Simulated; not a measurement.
**MgZnO2: energy along a strain**

MgZnO2, P3m1, a = 3.306 Å, c = 5.209 Å (as given, not relaxed at this level: -0.7 GPa, forces to 0.03 eV/Å). The structure is a Materials Project entry; whether it is the stable form wasn't checked. The program: PBE, PAW, 420 eV, Γ-centred 9×9×6 mesh on 4 atoms, Gaussian smearing 0.05 eV; no spin polarisation. Cell vectors (Å): 3.306 0.000 0.000; -1.653 2.863 0.000; 0.000 0.000 5.209. The cell is strained by x per cent times the pattern (0 1 0 0 0 0) in the order xx yy zz yz xz xy (engineering shears), with fractional coordinates held. y is the free energy over the start, V0 = 12.324 Å³/atom.

| x (%) | y (meV/atom) |
| --- | --- |
| -6.00 | ? |
| -3.00 | 7.38 |
| 0.00 | 0.00 |
| 1.50 | 2.74 |
| 4.50 | 18.88 |
| 6.00 | 31.44 |

**Question.** Fit y = c1 x + c2 x² + c3 x³ to the other rows, get the stiffness along the pattern, and predict the missing energy.

**Answer.** Least squares on the rows shown. y = 0.49076 x + 0.91950 x² − 0.021335 x³. The clamped-ion stiffness p·C·p = 2 × 9.195 eV × 160.2 / 12.324 Å³ = 239 GPa, which is C22 in these axes (second derivative at the start, which stands under stress). At x = -6.00 the fit asked for gives 34.77 meV/atom. The run gave 35.73 meV/atom, so the fit is 0.96 meV/atom too low, 2.7 % of the span of the series, against an rms of 0.004 meV/atom on the fitted rows. The row lies outside the fitted range. With a term in x⁴ added, a fit to the same known rows (none to spare) predicts 35.00 meV/atom, which recovers part of the miss; the known rows don't hold the rest.

Time and hardware: 6 of the runs behind this (PBE single point; inputs of 4 atoms) needed 4.9 to 10 s of wall time each (median 9.6 s), on one thread (processor not recorded). The program was a development build.
